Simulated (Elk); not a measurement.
Crystal: AgI.

```
CELL_PARAMETERS angstrom
0.00000 3.23650 3.23650
3.23650 0.00000 3.23650
3.23650 3.23650 0.00000
ATOMIC_POSITIONS crystal
I 0.75000 0.75000 0.75000
Ag 0.00000 0.00000 0.00000
```

Measurements of this composition are mostly on another form, of space group No. 229.

Base run:

```yaml
Program: Elk 11.2.3 (patched build)
Functional: TB-mBJ
Potentials_or_basis: APW+lo
rgkmax: 8
k_mesh: 7 × 7 × 7
Occupations: fermi-dirac, width 0.05 eV
Spin: no spin polarisation
```

Its results: band gap on the k mesh 2.85 eV, direct.

Q: The run is repeated on the same cell with these changes: functional from TB-mBJ to PBE. What comes out?

A: Band gap on the k mesh 1.33 eV, direct.

Caveats: spin-orbit coupling is left out, which moves the levels of the heavy elements; some core charge leaks from the spheres; this is a model potential without an energy functional, so only levels have meaning (some runs).

Wall-clock times with 2 atoms in the input: PBE band structure, 30 s; TB-mBJ band structure, 2.8 min. They ran on 2 threads of Arm Neoverse V1. Launch command: `OMP_NUM_THREADS=2 elk`. This isn't a like-for-like benchmark. The hosts were shared, so the times are rough.
